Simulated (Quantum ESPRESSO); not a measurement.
# LiO (Pm-3m) in Quantum ESPRESSO: further runs

One crystal, LiO, is run at these levels: LDA; tasks: band structure, single point, equation of state.

Program: Quantum ESPRESSO 7.5. These are calculated values, not measurements. Logs are shortened: lines on timing, memory, paths and dates and some standing lists are left out, and cuts for length are marked.

## Step 1: The crystal as given

It takes space group Pm-3m (No. 221, cubic). The conventional cell has a = 2.538 Å, b = 2.538 Å, c = 2.538 Å, α = 90.00°, β = 90.00°, γ = 90.00°. O (site symmetry m-3m) has 8 Li at 2.20 Å as nearest neighbours. Li (site symmetry m-3m) has 8 O at 2.20 Å as nearest neighbours.

The cell comes from a database or a generator and needn't be the stable form of this composition.

## Step 2: Band structure, LDA

pw.in reads:

```
&CONTROL
  calculation = 'scf'
  prefix = 'pwscf'
  outdir = './tmp'
  pseudo_dir = './pseudo'
  tprnfor = .true.
  tstress = .true.
  disk_io = 'low'
/
&SYSTEM
  ibrav = 0
  nat = 2
  ntyp = 2
  ecutwfc = 84
  nbnd = 10
  occupations = 'smearing'
  smearing = 'fd'
  degauss = 0.00367493
/
&ELECTRONS
  conv_thr = 4d-10
  electron_maxstep = 120
  mixing_beta = 0.5
/
ATOMIC_SPECIES
O     15.9990 O.upf
Li     6.9400 Li.upf
CELL_PARAMETERS angstrom
   2.5381210000    0.0000000000    0.0000000000
   0.0000000000    2.5381210000    0.0000000000
   0.0000000000    0.0000000000    2.5381210000
ATOMIC_POSITIONS angstrom
O      0.0000000000    0.0000000000    0.0000000000
Li     1.2690605000    1.2690605000    1.2690605000
K_POINTS automatic
10 10 10 0 0 0
```

bands.in reads:

```
&CONTROL
  calculation = 'bands'
  prefix = 'pwscf'
  outdir = './tmp'
  pseudo_dir = './pseudo'
  disk_io = 'low'
  verbosity = 'high'
/
&SYSTEM
  ibrav = 0
  nat = 2
  ntyp = 2
  ecutwfc = 84
  nbnd = 10
  occupations = 'smearing'
  smearing = 'fd'
  degauss = 0.00367493
/
&ELECTRONS
  conv_thr = 1d-08
  electron_maxstep = 120
  mixing_beta = 0.5
  diago_full_acc = .true.
  startingwfc = 'random'
/
ATOMIC_SPECIES
O     15.9990 O.upf
Li     6.9400 Li.upf
CELL_PARAMETERS angstrom
   2.5381210000    0.0000000000    0.0000000000
   0.0000000000    2.5381210000    0.0000000000
   0.0000000000    0.0000000000    2.5381210000
ATOMIC_POSITIONS angstrom
O      0.0000000000    0.0000000000    0.0000000000
Li     1.2690605000    1.2690605000    1.2690605000
K_POINTS crystal
60
 0.0000000000  0.0000000000  0.0000000000 1
 0.0000000000  0.0714285714  0.0000000000 1
 0.0000000000  0.1428571429  0.0000000000 1
 0.0000000000  0.2142857143  0.0000000000 1
 0.0000000000  0.2857142857  0.0000000000 1
 0.0000000000  0.3571428571  0.0000000000 1
 0.0000000000  0.4285714286  0.0000000000 1
 0.0000000000  0.5000000000  0.0000000000 1
 0.0714285714  0.5000000000  0.0000000000 1
 0.1428571429  0.5000000000  0.0000000000 1
 0.2142857143  0.5000000000  0.0000000000 1
 0.2857142857  0.5000000000  0.0000000000 1
 0.3571428571  0.5000000000  0.0000000000 1
 0.4285714286  0.5000000000  0.0000000000 1
 0.5000000000  0.5000000000  0.0000000000 1
 0.4545454545  0.4545454545  0.0000000000 1
 0.4090909091  0.4090909091  0.0000000000 1
 0.3636363636  0.3636363636  0.0000000000 1
 0.3181818182  0.3181818182  0.0000000000 1
 0.2727272727  0.2727272727  0.0000000000 1
 0.2272727273  0.2272727273  0.0000000000 1
 0.1818181818  0.1818181818  0.0000000000 1
 0.1363636364  0.1363636364  0.0000000000 1
 0.0909090909  0.0909090909  0.0000000000 1
 0.0454545455  0.0454545455  0.0000000000 1
 0.0000000000  0.0000000000  0.0000000000 1
 0.0357142857  0.0357142857  0.0357142857 1
 0.0714285714  0.0714285714  0.0714285714 1
 0.1071428571  0.1071428571  0.1071428571 1
 0.1428571429  0.1428571429  0.1428571429 1
 0.1785714286  0.1785714286  0.1785714286 1
 0.2142857143  0.2142857143  0.2142857143 1
 0.2500000000  0.2500000000  0.2500000000 1
 0.2857142857  0.2857142857  0.2857142857 1
 0.3214285714  0.3214285714  0.3214285714 1
 0.3571428571  0.3571428571  0.3571428571 1
 0.3928571429  0.3928571429  0.3928571429 1
 0.4285714286  0.4285714286  0.4285714286 1
 0.4642857143  0.4642857143  0.4642857143 1
 0.5000000000  0.5000000000  0.5000000000 1
 0.4545454545  0.5000000000  0.4545454545 1
 0.4090909091  0.5000000000  0.4090909091 1
 0.3636363636  0.5000000000  0.3636363636 1
 0.3181818182  0.5000000000  0.3181818182 1
 0.2727272727  0.5000000000  0.2727272727 1
 0.2272727273  0.5000000000  0.2272727273 1
 0.1818181818  0.5000000000  0.1818181818 1
 0.1363636364  0.5000000000  0.1363636364 1
 0.0909090909  0.5000000000  0.0909090909 1
 0.0454545455  0.5000000000  0.0454545455 1
 0.0000000000  0.5000000000  0.0000000000 1
 0.5000000000  0.5000000000  0.0000000000 1
 0.5000000000  0.5000000000  0.0625000000 1
 0.5000000000  0.5000000000  0.1250000000 1
 0.5000000000  0.5000000000  0.1875000000 1
 0.5000000000  0.5000000000  0.2500000000 1
 0.5000000000  0.5000000000  0.3125000000 1
 0.5000000000  0.5000000000  0.3750000000 1
 0.5000000000  0.5000000000  0.4375000000 1
 0.5000000000  0.5000000000  0.5000000000 1
```

Potentials or basis: PseudoDojo 0.4.1 SR LDA standard.

Run with:

```
> OMP_NUM_THREADS=1 pw.x -in pw.in > pw.out
> OMP_NUM_THREADS=1 pw.x -in bands.in > bands.out
```

pw.out:

```text
This program is part of the open-source Quantum ESPRESSO suite
     for quantum simulation of materials; please cite
[... 9 lines left out ...]
     --------------------
     sticks:   dense  smooth     PW     G-vecs:    dense   smooth      PW
     Sum         609     609    193                11459    11459    2007

     Using Slab Decomposition

     bravais-lattice index     =            0
     lattice parameter (alat)  =       4.7964  a.u.
     unit-cell volume          =     110.3401 (a.u.)^3
     number of atoms/cell      =            2
     number of atomic types    =            2
     number of electrons       =         9.00
     number of Kohn-Sham states=           10
     kinetic-energy cutoff     =      84.0000  Ry
     charge density cutoff     =     336.0000  Ry
     scf convergence threshold =      4.0E-10
     mixing beta               =       0.5000
     number of iterations used =            8  plain     mixing
     Exchange-correlation= SLA  PW   NOGX NOGC
                           (   1   4   0   0   0   0   0)

     celldm(1)=   4.796354  celldm(2)=   0.000000  celldm(3)=   0.000000
     celldm(4)=   0.000000  celldm(5)=   0.000000  celldm(6)=   0.000000

     crystal axes: (cart. coord. in units of alat)
               a(1) = (   1.000000   0.000000   0.000000 )
               a(2) = (   0.000000   1.000000   0.000000 )
               a(3) = (   0.000000   0.000000   1.000000 )

     reciprocal axes: (cart. coord. in units 2 pi/alat)
               b(1) = (  1.000000  0.000000  0.000000 )
               b(2) = (  0.000000  1.000000  0.000000 )
               b(3) = (  0.000000  0.000000  1.000000 )

     PseudoPot. # 1 for O  read from file:
     O.upf
     Pseudo is Norm-conserving + core correction, Zval =  6.0
     Generated using ONCVPSP code by D. R. Hamann
     Using radial grid of  926 points,  5 beta functions with:
                l(1) =   0
                l(2) =   0
                l(3) =   1
                l(4) =   1
                l(5) =   2

     PseudoPot. # 2 for Li read from file:
     Li.upf
     Pseudo is Norm-conserving, Zval =  3.0
     Generated using ONCVPSP code by D. R. Hamann
     Using radial grid of 1944 points,  4 beta functions with:
                l(1) =   0
                l(2) =   0
                l(3) =   1
                l(4) =   1

     atomic species   valence    mass     pseudopotential
     O                 6.00    15.99900     O ( 1.00)
     Li                3.00     6.94000     Li( 1.00)

     48 Sym. Ops., with inversion, found

   Cartesian axes

     site n.     atom                  positions (alat units)
         1        O      tau(   1) = (   0.0000000   0.0000000   0.0000000  )
         2        Li     tau(   2) = (   0.5000000   0.5000000   0.5000000  )

     number of k points=    56  Fermi-Dirac smearing, width (Ry)=  0.0037
                       cart. coord. in units 2pi/alat
        k(    1) = (   0.0000000   0.0000000   0.0000000), wk =   0.0020000
        k(    2) = (   0.0000000   0.0000000   0.1000000), wk =   0.0120000
        k(    3) = (   0.0000000   0.0000000   0.2000000), wk =   0.0120000
        k(    4) = (   0.0000000   0.0000000   0.3000000), wk =   0.0120000
        k(    5) = (   0.0000000   0.0000000   0.4000000), wk =   0.0120000
        k(    6) = (   0.0000000   0.0000000  -0.5000000), wk =   0.0060000
[... 48 lines left out ...]
        k(   55) = (   0.4000000  -0.5000000  -0.5000000), wk =   0.0120000
        k(   56) = (  -0.5000000  -0.5000000  -0.5000000), wk =   0.0020000

     Dense  grid:    11459 G-vectors     FFT dimensions: (  27,  27,  27)

     Initial potential from superposition of free atoms

     starting charge       8.9953, renormalised to       9.0000
     Starting wfcs are    6 randomized atomic wfcs +    4 random wfcs

     Self-consistent Calculation

     iteration #  1     ecut=    84.00 Ry     beta= 0.50
     Davidson diagonalization with overlap
     ethr =  1.00E-02,  avg # of iterations =  5.3

[... 60 lines left out ...]
    22.8216  25.2203

          k = 0.1000 0.1000 0.3000 (  1435 PWs)   bands (ev):

   -38.9838 -13.4545   0.2090   2.7836   2.9447  13.1675  17.6059  19.5259
    22.6398  25.0939
[... 43 lines left out ...]
   -38.9349 -12.5695  -0.7097   0.7400   3.3920  15.1093  15.8132  16.9257
    24.0805  24.5866

          k = 0.1000 0.4000 0.4000 (  1438 PWs)   bands (ev):

   -38.9271 -12.4008  -0.2278  -0.2188   3.4706  15.2199  15.7687  16.5227
    23.8313  24.8764

          k = 0.1000 0.4000-0.5000 (  1434 PWs)   bands (ev):

   -38.9222 -12.2886  -0.5588  -0.1637   3.5246  14.9132  15.9691  16.4797
    23.4581  25.2919

          k = 0.1000-0.5000-0.5000 (  1436 PWs)   bands (ev):

   -38.9173 -12.1742  -0.4993  -0.4993   3.5766  14.5838  16.3328  16.3328
    22.9555  26.0696

          k = 0.2000 0.2000 0.2000 (  1430 PWs)   bands (ev):

   -38.9742 -13.3006   1.5665   1.8056   1.8056  14.0262  17.6566  17.6566
    22.7306  27.8343

          k = 0.2000 0.2000 0.3000 (  1433 PWs)   bands (ev):

   -38.9573 -13.0148   0.5158   1.7693   2.0983  14.4459  16.8889  17.2008
    22.9905  26.7772

          k = 0.2000 0.2000 0.4000 (  1438 PWs)   bands (ev):

   -38.9436 -12.7620  -0.3767   1.8578   2.3526  14.5781  16.4493  16.7527
    23.4892  26.2037
[... 18 lines left out ...]
   -38.9231 -12.3567  -0.4712   0.9683   2.4864  14.9925  15.1796  15.8385
    24.7328  25.5150

          k = 0.2000 0.4000 0.4000 (  1438 PWs)   bands (ev):

   -38.9156 -12.1967   0.0289   0.0742   2.5919  14.5740  15.1898  15.5437
    24.6084  25.5976

          k = 0.2000 0.4000-0.5000 (  1436 PWs)   bands (ev):

   -38.9108 -12.0889  -0.2680   0.1291   2.6728  14.2591  15.2049  15.4171
    24.6023  25.8437

          k = 0.2000-0.5000-0.5000 (  1436 PWs)   bands (ev):

   -38.9061 -11.9801  -0.1872  -0.1872   2.7513  13.9316  15.2593  15.2593
    24.2828  26.6183

          k = 0.3000 0.3000 0.3000 (  1439 PWs)   bands (ev):

   -38.9258 -12.4321   0.7445   1.1669   1.1669  14.8820  15.4357  15.4357
    23.8749  27.4853

          k = 0.3000 0.3000 0.4000 (  1446 PWs)   bands (ev):

   -38.9133 -12.1767   0.1510   1.0613   1.4922  14.6421  14.7242  14.9411
    24.7407  26.9787

          k = 0.3000 0.3000-0.5000 (  1446 PWs)   bands (ev):

   -38.9085 -12.0732  -0.1531   1.1086   1.6249  14.3301  14.6110  14.7928
    25.5599  26.5476

          k = 0.3000 0.4000 0.4000 (  1436 PWs)   bands (ev):

   -38.9012 -11.9255   0.3575   0.4860   1.5886  13.8569  14.3343  14.3572
    25.5192  26.6729

          k = 0.3000 0.4000-0.5000 (  1440 PWs)   bands (ev):

   -38.8966 -11.8239   0.1269   0.5247   1.6965  13.5353  14.1597  14.1693
    26.0684  26.4858

          k = 0.3000-0.5000-0.5000 (  1436 PWs)   bands (ev):

   -38.8921 -11.7231   0.2402   0.2402   1.7992  13.2214  13.9604  13.9604
    25.9096  27.1935

          k = 0.4000 0.4000 0.4000 (  1445 PWs)   bands (ev):

   -38.8896 -11.6880   0.6081   0.8591   0.8591  13.3515  13.3515  13.6098
    26.3538  27.5916

          k = 0.4000 0.4000-0.5000 (  1428 PWs)   bands (ev):

   -38.8852 -11.5922   0.4831   0.8150   1.0135  12.9726  13.2167  13.2679
    27.1125  27.1870

          k = 0.4000-0.5000-0.5000 (  1432 PWs)   bands (ev):

   -38.8808 -11.4989   0.6298   0.6298   1.0659  12.7046  12.9181  12.9181
    27.2437  27.6003

          k =-0.5000-0.5000-0.5000 (  1472 PWs)   bands (ev):

   -38.8765 -11.4088   0.7918   0.7918   0.7918  12.5182  12.5182  12.5182
    27.7629  27.7630

     the Fermi energy is     3.1132 ev

!    total energy              =     -47.23232040 Ry
     estimated scf accuracy    <          3.1E-12 Ry
     smearing contrib. (-TS)   =      -0.00102989 Ry
     internal energy E=F+TS    =     -47.23129051 Ry

     The total energy is F=E-TS. E is the sum of the following terms:
     one-electron contribution =     -12.68217091 Ry
     hartree contribution      =       9.37074651 Ry
     xc contribution           =     -11.28088746 Ry
     ewald contribution        =     -32.63897865 Ry

     convergence has been achieved in   8 iterations

     Forces acting on atoms (cartesian axes, Ry/au):

     atom    1 type  1   force =     0.00000000    0.00000000    0.00000000
     atom    2 type  2   force =     0.00000000    0.00000000    0.00000000

     Total force =     0.000000     Total SCF correction =     0.000000

     Computing stress (Cartesian axis) and pressure

          total   stress  (Ry/bohr**3)                   (kbar)     P=     -128.85
  -0.00087591   0.00000000   0.00000000         -128.85        0.00        0.00
   0.00000000  -0.00087591   0.00000000            0.00     -128.85        0.00
   0.00000000   0.00000000  -0.00087591            0.00        0.00     -128.85

=------------------------------------------------------------------------------=
   JOB DONE.
=------------------------------------------------------------------------------=
```

Wall time 15 s (1 thread of Arm Neoverse V1, shared host); peak memory 0.09 GiB.

Results:

- Free energy: -642.6285 eV
- Pressure: -12.9 GPa
- Band gap on the k mesh: none (metal or under the smearing width)

Levels at the corners of the path, in eV from the Fermi level:
```
point  band 2  band 3  band 4  band 5  band 6  band 7  band 8  band 9
    Γ  -17.26   -0.19   -0.19   -0.19    8.60   16.90   16.90   20.31
    X  -16.41   -4.24    0.39    0.39    9.30   14.48   18.82   18.82
    M  -15.36   -3.73   -3.73    0.80   11.74   13.64   13.64   19.33
    Γ  -17.26   -0.19   -0.19   -0.19    8.60   16.90   16.90   20.31
    R  -14.52   -2.32   -2.32   -2.32    9.40    9.40    9.40   24.63
    X  -16.41   -4.24    0.39    0.39    9.30   14.48   18.82   18.82
    M  -15.36   -3.73   -3.73    0.80   11.74   13.64   13.64   19.33
    R  -14.52   -2.32   -2.32   -2.32    9.40    9.40    9.40   24.63
```

Caveat: an odd number of electrons without spin polarisation forces a metal; a magnetic or distorted state may lie lower.

## Step 3: Single point, LDA, 7.68 Å³/atom

pw.in reads:

```
&CONTROL
  calculation = 'scf'
  prefix = 'pwscf'
  outdir = './tmp'
  pseudo_dir = './pseudo'
  tprnfor = .true.
  tstress = .true.
  disk_io = 'nowf'
/
&SYSTEM
  ibrav = 0
  nat = 2
  ntyp = 2
  ecutwfc = 84
  nbnd = 10
  occupations = 'smearing'
  smearing = 'fd'
  degauss = 0.00367493
/
&ELECTRONS
  conv_thr = 4d-10
  electron_maxstep = 120
  mixing_beta = 0.5
/
ATOMIC_SPECIES
O     15.9990 O.upf
Li     6.9400 Li.upf
CELL_PARAMETERS angstrom
   2.4863080738    0.0000000000    0.0000000000
   0.0000000000    2.4863080738    0.0000000000
   0.0000000000    0.0000000000    2.4863080738
ATOMIC_POSITIONS crystal
O      0.0000000000    0.0000000000    0.0000000000
Li     0.5000000000    0.5000000000    0.5000000000
K_POINTS automatic
10 10 10 0 0 0
```

Potentials or basis: PseudoDojo 0.4.1 SR LDA standard.

Run with:

```
> OMP_NUM_THREADS=1 pw.x -in pw.in > pw.out
```

It took 8.4 s on 1 thread of Arm Neoverse V1, shared host; peak memory 0.09 GiB.

Results (log left out):

```
Free energy            : -642.6958 eV
Pressure               : -9.0 GPa
Band gap on the k mesh : none (metal or under the smearing width)
```

Caveat: an odd number of electrons without spin polarisation forces a metal; a magnetic or distorted state may lie lower.

(Continued in part 2 of 2.)
